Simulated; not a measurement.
Runs of the program on AlN. Symmetry: F-43m, No. 216, cubic system. The conventional cell has a = 4.368 Å, b = 4.368 Å, c = 4.368 Å, α = 90.00°, β = 90.00°, γ = 90.00°. Al (site symmetry -43m) has 4 N at 1.89 Å as nearest neighbours. N (site symmetry -43m) is surrounded by 4 Al at 1.89 Å. Measurements of this composition are mostly on another form, of space group No. 186.

```csv
task,level,cell,k mesh,cutoff (eV),smearing,basis error allowed,mesh quality,gap on the mesh (eV),pressure (GPa),relaxed volume (Å³/atom)
relaxation of cell and atoms,PBEsol+D4,relaxed,10 × 10 × 10,-,fermi-dirac 0.05 eV,0.001 eV/atom,not flagged,3.19,0.0,10.34
phonons,PBEsol,as given,7 × 7 × 7,403,fermi-dirac 0.05 eV,0.001 eV/atom,not flagged,3.49,-,-
single point,PBE,as given,4 × 4 × 4,329,fermi-dirac 0.04 eV,0.003 eV/atom,coarse,3.29,4.8,-
band structure,r2SCAN,as given,10 × 10 × 10,378,fermi-dirac 0.05 eV,0.001 eV/atom,not flagged,3.94,0.3,-
relaxation of cell and atoms,LDA,relaxed,10 × 10 × 10,-,fermi-dirac 0.05 eV,0.001 eV/atom,not flagged,3.24,0.0,(a)
phonons,PBE,as given,7 × 7 × 7,404,fermi-dirac 0.05 eV,0.001 eV/atom,not flagged,3.62,-,-
relaxation of cell and atoms,RPBE+D4,relaxed,10 × 10 × 10,-,fermi-dirac 0.05 eV,0.001 eV/atom,not flagged,3.37,0.0,(b)
band structure,PBEsol,as given,10 × 10 × 10,378,fermi-dirac 0.05 eV,0.001 eV/atom,not flagged,3.19,1.2,-
```

Alike in all rows: potentials or basis all-electron LAPW, scalar-relativistic; no spin polarisation.

Q: Estimate the missing entries.

A: (a) 10.23; (b) 10.28.

Caveats: some runs use coarse meshes; an odd mesh through Γ misses points on the zone boundary, where band edges often lie (some runs).

Time and hardware: 8 timed runs behind this needed 0.77 to 11 s of wall time each (median 8.3 s), on one thread of AMD EPYC 9R45 (Zen 5) or Arm Neoverse V2. For example: PBE single point (2 atoms), 0.77 s; PBEsol band structure (2 atoms), 3.2 s; RPBE+D4 cell relaxation (2 atoms), 8.2 s; PBEsol phonon run, 8.5 s; PBE phonon run, 8.8 s; r2SCAN band structure (2 atoms), 11 s. This isn't a like-for-like benchmark. The hosts were shared, so the times are rough. The program was a development build.
